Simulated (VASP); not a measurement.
CsVBr3:

```
CELL_PARAMETERS angstrom
7.57000 0.00000 0.00000
-3.78500 6.55581 0.00000
0.00000 0.00000 6.32000
ATOMIC_POSITIONS crystal
Cs 0.66667 0.33333 0.25000
Cs 0.33333 0.66667 0.75000
Br 0.32000 0.16000 0.75000
Br 0.16000 0.84000 0.25000
Br 0.84000 0.68000 0.75000
Br 0.68000 0.84000 0.25000
Br 0.84000 0.16000 0.75000
Br 0.16000 0.32000 0.25000
V 0.00000 0.00000 0.50000
V 0.00000 0.00000 0.00000
```

```yaml
Program: VASP 6.6.1
Task: single point
Functional: PBE
Potentials_or_basis: VASP PAW PBE potentials, release 64 (Cs_sv, Br, V_sv)
Cutoff: 520 eV
k_mesh: 4 × 4 × 4
Occupations: fermi-dirac, width 0.05 eV
Spin: collinear spin, ferromagnetic start
Starting_moments: "[0.0, 0.0, 0.0, 0.0, 0.0, 0.0, 0.0, 0.0, 2.0, 2.0] μB"
```

On this cell: pressure 1.4 GPa; largest force 0.031 eV/Å; net moment 5.99 μB per cell; site moments Cs +0.00; Br -0.01; V +2.60 μB; band gap on the k mesh 0.34 eV, indirect (least direct gap 0.35 eV).

The same run follows on a disturbed copy (atoms moved at random, drawn with an rms of 0.05 Å):

```
Cs Br V
1.0
     7.57000    0.00000    0.00000
    -3.78500    6.55581    0.00000
     0.00000    0.00000    6.32000
Cs Br V
2 6 2
Cartesian
  3.7677 2.1499 1.6282
  0.0057 4.3971 4.7308
  1.8261 1.0613 4.7799
  -1.9704 5.5196 1.5832
  3.7555 4.5124 4.7034
  1.9524 5.4972 1.6242
  5.8017 0.9833 4.7247
  0.0123 2.1289 1.6292
  0.0151 -0.0230 3.2148
  -0.0090 -0.0237 0.0386
```

Q: What changes?

A: The energy moves by +7.3 meV/atom; pressure 1.7 GPa; largest force 0.726 eV/Å; net moment 5.99 μB per cell; site moments Cs +0.00; Br -0.01, -0.00; V +2.59, +2.60 μB; band gap on the k mesh 0.32 eV, indirect (least direct gap 0.33 eV).

Forces on the atoms (eV/Å):
```
Cs   0.028  0.038 -0.029
Cs  -0.036 -0.055  0.032
Br   0.034 -0.013  0.032
Br   0.067 -0.107  0.057
Br   0.109 -0.564  0.350
Br   0.069  0.017 -0.078
Br  -0.374  0.323  0.231
Br  -0.045 -0.183 -0.077
V    0.117  0.340 -0.630
V    0.031  0.204  0.114
```

Stress tensor (GPa, compression positive):
```
 1.41 -0.31 -0.07
-0.31  1.55 -0.28
-0.07 -0.28  2.27
```

Caveats: spin-orbit coupling is left out, which moves the levels of the heavy elements.

A k mesh can miss the band edges.

Timing: of two timed runs behind this (PBE single point; inputs of 10 atoms), the shorter took 5.3 min of wall time and the longer 14 min, on one MPI rank of Intel Xeon 6975P-C (Granite Rapids). Launch command: `mpirun -np 1 vasp_std > vasp.out`. The hosts were shared with other jobs.
